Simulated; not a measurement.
## CrAgO2: the effect of functional

CrAgO2:

```xyz
4
Lattice="1.5218 0.8786 6.2910 -1.5218 0.8786 6.2910 0.0000 -1.7572 6.2910" Properties=species:S:1:pos:R:3 pbc="T T T"
Ag    0.0000    0.0000    0.0000
Cr    0.0000    0.0000    9.4365
O     0.0000    0.0000   16.7611
O     0.0000    0.0000    2.1119
```

The cell isn't the ideal one: volume scaled by 1.06.

Alike in all runs:

| Item | Value |
| --- | --- |
| Program | unnamed code |
| Task | single point |
| Potentials or basis | all-electron LAPW, scalar-relativistic |
| Cutoff | 358 eV (chosen from the basis error) |
| Basis error allowed | 0.002 eV/atom |
| k mesh | 10 × 10 × 10 |
| Occupations | fermi-dirac, width 0.05 eV |
| Spin | collinear spin, ferromagnetic start |
| Starting moments | [0.0, 3.0, 0.0, 0.0] μB |

| functional | gap on the mesh (eV) | pressure (GPa) | largest force (eV/Å) |
| --- | --- | --- | --- |
| LDA | 0.34 | -17.4 | 0.96 |
| PBEsol | 0.50 | -11.7 | 0.87 |
| r2SCAN | ? | ? | ? |

**Question.** What does the run with functional r2SCAN give?

**Answer.** gap on the mesh 1.45 eV; pressure -8.9 GPa; largest force 0.79 eV/Å.

Caveats: a cell with one magnetic atom can't hold antiferromagnetic order, which such compounds often take.

A k mesh can miss the band edges.

Wall time of the runs with 4 atoms in the input: LDA single point, 48 s; PBEsol single point, 64 s; r2SCAN single point, 77 s. They ran on 4 threads of Intel Xeon at 2.7 GHz. This isn't a like-for-like benchmark. The hosts were shared with other jobs. The program was a development build.
